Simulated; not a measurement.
# Lattice dynamics at Γ of BaHI (P4/nmm)

Perturbation theory with PBEsol on the PBEsol cell, ground state and force constants on a 4×4×4 mesh. The values are computed, spin-unpolarised, and not measurements.

The symmetry is P4/nmm (No. 129, tetragonal); conventional cell a = 4.668 Å, c = 7.544 Å, 27.40 Å³ an atom. Around Ba lie 4 H at 2.67 Å and 6 I at 3.53–3.86 Å; around H lie 4 Ba at 2.67 Å and 4 I at 3.46 Å; around I lie 4 H at 3.46 Å and 6 Ba at 3.53–3.86 Å.

```
Ba H I
1.0
     4.66819    0.00000    0.00000
     0.00000    4.66819    0.00000
     0.00000    0.00000    7.54437
Ba H I
2 2 2
Direct
  0.00000 0.50000 0.17280
  0.50000 0.00000 0.82720
  0.00000 0.00000 0.00000
  0.50000 0.50000 0.00000
  0.00000 0.50000 0.66087
  0.50000 0.00000 0.33913
```

Optical modes without the longitudinal term:

| ω (cm⁻¹) | degeneracy | IR intensity, summed over the level ((D/Å)²/amu) |
| --- | --- | --- |
| 63 | 2 | 0.00 |
| 71 | 1 | 0.00 |
| 71 | 1 | 2.11 |
| 87 | 2 | 3.17 |
| 94 | 1 | 0.00 |
| 101 | 2 | 0.00 |
| 703 | 2 | 124.07 |
| 717 | 2 | 0.00 |
| 717 | 1 | 0.00 |
| 799 | 1 | 48.97 |

All optical modes at Γ are real, from 63 to 799 cm⁻¹ without the longitudinal term; this says nothing of other wave vectors. With the long-range field the highest mode reaches 878 cm⁻¹. By the program's warning the force constants, and with them frequencies and ε⁰, aren't converged on this mesh. Of the real levels 4 are infrared active, the strongest at 703 cm⁻¹.

The clamped-ion dielectric constant comes out as 4.82 along x and y, 4.85 along z. With the ions relaxed, ε⁰ is 9.1 along x and y, 11.2 along z. Born charges, averaged over directions: Ba +2.46, H -1.11, I -1.34 e. The program notes that the ground state's band table doesn't vouch for all the bands that the response reads.

For comparison, on the r2SCAN cell the mean ε∞ is 4.15 with r2SCAN (ground state on 4×4×4; least gap 3.19 eV), 4.48 with PBE (ground state on 4×4×4; least gap 2.77 eV).

No spin-orbit coupling is included; it can move band edges with weight on the heavy atoms by tenths of an eV.

Timing: 8 timed runs behind this took 9.2 to 41 s of wall time each (median 20 s), on 2 threads of AMD EPYC 7R13 (Zen 3), plus one NVIDIA H100 GPU for 3 of the runs. For example: PBE band structure (6 atoms), 9.2 s on 2 threads; r2SCAN single point (6 atoms), 9.2 s on 2 threads; PBEsol phonon run, 18 s on one NVIDIA H100 GPU, with 2 threads; PBEsol relaxation (6 atoms), 22 s on 2 threads; PBE relaxation (6 atoms), 28 s on 2 threads; r2SCAN relaxation (6 atoms), 41 s on 2 threads. This isn't a like-for-like benchmark. The hosts were shared, so the times are rough. The program was a development build.
